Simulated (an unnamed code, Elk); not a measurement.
**Field gradients against strain in BaS**

```xyz
2
Lattice="0.0000 3.1938 3.1938 3.1938 0.0000 3.1938 3.1938 3.1938 0.0000" Properties=species:S:1:pos:R:3 pbc="T T T"
Ba    0.0000    0.0000    0.0000
S     3.1938    3.1938    3.1938
```

Atom numbers follow the list: Ba1, S2.

The cell is COD entry 9008600, as deposited and not checked against the literature; nothing was relaxed.

Computed with DFT, PBE, all-electron APW+lo, Dirac cores, scalar-relativistic bands in Elk 11.2.3 with local patches.

Settings: a Γ-centred 7×7×7 k mesh, Fermi–Dirac smearing of 0.0136 eV, R·Kmax = 8 on the mean sphere radius, lmax = 10, no spin polarisation; local orbitals for empty d or f shells were added to the species files; the unnamed code's LAPW agrees with Elk's plain run of this crystal within 0.15 eV in the gap (where the two part, Elk's levels and gaps are left out).

The strain is applied along the Cartesian axes of the cell as listed (the other components stay zero). Fractional coordinates are held (clamped ions).

The columns are Cartesian components of the electric field gradient at the nuclei, in 10²¹ V/m².

No spin–orbit coupling: at heavy atoms the gradients can be off by tens of per cent for that reason.

Only quantities that a quadratic follows smoothly over the whole series are listed; rougher ones are left out.

```tsv
εzz	Vzz at Ba1	Vzz at S2
-0.0300	-4.04	-1.21
-0.0200	-2.60	-0.78
-0.0100	-1.24	-0.37
0.0000	0.00	0.00
0.0300	3.46	1.00
```

(1) Fit the series and give the gradient–strain slopes.

(2) One run, at εzz = 0.0200, is withheld. Predict its row.

Answers

(1) Least-squares fits y = p0 + p1 x + p2 x² to the rows give Vzz at Ba1: p1 = 125, p2 = -340; Vzz at S2: p1 = 36.8, p2 = -120. The slopes p1 are in 10²¹ V/m² per unit strain, for clamped ions.

(2) The fits give 2.38, 0.69; the run gave 2.39, 0.69.

Wall time of the runs with 2 atoms in the input: unnamed code, 15 s. They ran on one thread of various Arm Neoverse and Intel Xeon processors. The hosts were shared, and the unnamed code was a development build.
